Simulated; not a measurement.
**MnS: the effect of functional**

MnS:

```
Mn S
1.0
     0.00000    2.50601    2.50601
     2.50601    0.00000    2.50601
     2.50601    2.50601    0.00000
Mn S
1 1
Direct
  0.00000 0.00000 0.00000
  0.75000 0.75000 0.75000
```

The cell is a database's computed one.

The cell isn't the ideal one: volume scaled by 1.04.

Alike in all runs:

```yaml
Program: an electronic-structure code
Task: single point
Potentials_or_basis: all-electron LAPW, scalar-relativistic
Cutoff: 333 eV (chosen from the basis error)
Basis_error_allowed: 0.001 eV/atom
k_mesh: 9 × 9 × 9
Occupations: fermi-dirac, width 0.05 eV
Spin: collinear spin, ferromagnetic start
Starting_moments: "[4.0, 0.0] μB"
```

```tsv
functional	pressure (GPa)	moment (μB)
LDA	-11.6	0.22
PBEsol	-7.9	0.28
r2SCAN	?	?
```

**Question.** What does the run with functional r2SCAN give?

**Answer.** Pressure 30.4 GPa; moment 4.01 μB.

Caveats: the moment fell far below its start of 4 μB, so a state of higher moment may lie lower in energy (some runs); the starting moments weren't kept (some runs); a cell with one magnetic atom can't hold antiferromagnetic order, which such compounds often take (some runs).

Wall time of the runs with 2 atoms in the input: LDA single point, 15 s; PBEsol single point, 25 s; r2SCAN single point, 26 s. They ran on 2 threads of AMD EPYC 7R43 (Zen 3). The times give a sense of scale, and aren't a controlled comparison. The hosts were shared, so the times are rough. The program was a development build.
